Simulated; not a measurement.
## NiTe (Imgreite) under changes of volume

One of the cells (18.150 Å³/atom); the others are scaled copies at fixed shape and fractional positions:

```
CELL_PARAMETERS angstrom
3.95700 0.00000 0.00000
-1.97850 3.42686 0.00000
0.00000 0.00000 5.35400
ATOMIC_POSITIONS crystal
Te 0.66667 0.33333 0.75000
Te 0.33333 0.66667 0.25000
Ni 0.00000 0.00000 0.50000
Ni 0.00000 0.00000 0.00000
```

* Program: an electronic-structure code
* Functional: PBE
* Potentials or basis: built-in PAW
* Cutoff: 420 eV (not typed: the program's choice for these potentials)
* k mesh: 8 × 8 × 5
* Occupations: fermi-dirac, width 0.05 eV
* Spin: collinear spin, ferromagnetic start
* Starting moments: [0.0, 0.0, 1.0, 1.0] μB

```tsv
volume (Å³/atom)	energy over the lowest point (meV/atom)	pressure (GPa)
17.061	?	?
17.424	28.18	8.0
17.787	13.17	5.3
18.150	3.99	2.9
18.513	0.00	0.7
18.876	0.64	-1.2
19.239	5.41	-2.9
```

What does the run at 17.061 Å³/atom give?

Energy over the lowest point 49.72 meV/atom; pressure 11.1 GPa.

Worked out: A Birch-Murnaghan fit of order 3 (a polynomial in V^(-2/3)) to the other rows has its minimum at 18.64 Å³/atom with B0 = V·E''(V) = 101 GPa and B' = 4.9 at fixed shape and positions, which overstates the stiffness. It gives 49.73 meV/atom at 17.061 Å³/atom, against the run's 49.72, and -dE/dV = 11.1 GPa, against 11.1.

Energies are extrapolated to zero smearing.

Caveats: the starting moments weren't kept.

Run times: 7 timed runs behind this (PBE single point; inputs of 4 atoms) took 9.6 to 13 s of wall time each (median 12 s), on one thread of Intel Xeon at 2.3 GHz. Launch command: `dft run input.yaml --threads 1 --pin off --max-ram 3584MiB --backend cpu --events-out ev --progress --plain --runs-dir out`. The hosts were shared, so the times are rough. The program was a development build.
